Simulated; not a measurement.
Crystal: KMnF3.

```
CELL_PARAMETERS angstrom
4.18930 0.00000 0.00000
0.00000 4.18930 0.00000
0.00000 0.00000 4.18930
ATOMIC_POSITIONS crystal
Mn 0.00000 0.00000 0.00000
K 0.50000 0.50000 0.50000
F 0.00000 0.00000 0.50000
F 0.00000 0.50000 0.00000
F 0.50000 0.00000 0.00000
```

Alike in all runs: program unnamed; functional PBEsol; potentials or basis built-in PAW; cutoff 420 eV (not typed: the program's choice for these potentials); k mesh 6 × 6 × 6; occupations fermi-dirac, width 0.05 eV.

Starts and where they ended:

```csv
start,free energy over the lowest (meV/atom),net moment (μB),site or absolute moments (μB),gap
"collinear spin, ferromagnetic start of up to 4 μB",0.0,5.00,Mn +4.15; K +0.00; F +0.08,1.07 eV
"collinear spin, random start of up to 4.43 μB",0.0,5.00,Mn +4.15; K +0.00; F +0.08,1.07 eV
no spin polarisation,575.1,-,-,none (metal or under the smearing width)
"collinear spin, ferromagnetic start of up to 5.5 μB",0.0,5.00,Mn +4.15; K +0.00; F +0.08,1.07 eV
```

Allowing spin polarisation gains 575 meV/atom. A still lower state may exist.

Caveats: a cell with one magnetic atom can't hold antiferromagnetic order, which such compounds often take (some runs); an odd number of electrons without spin polarisation forces a metal (some runs); a magnetic or distorted state may lie lower (some runs); semilocal functionals often make such compounds metallic where correlation or magnetic order opens a gap, which also shifts bond lengths (some runs).

Timing: 4 timed runs behind this (PBEsol single point; inputs of 5 atoms) needed 3.7 to 11 s of wall time each, on one thread of Intel Xeon at 2.3 GHz. Launch command: `dft run input.yaml --threads 1 --pin off --max-ram 3584MiB --backend cpu --events-out ev --progress --plain --runs-dir out`. The hosts were shared with other jobs. The program was a development build.
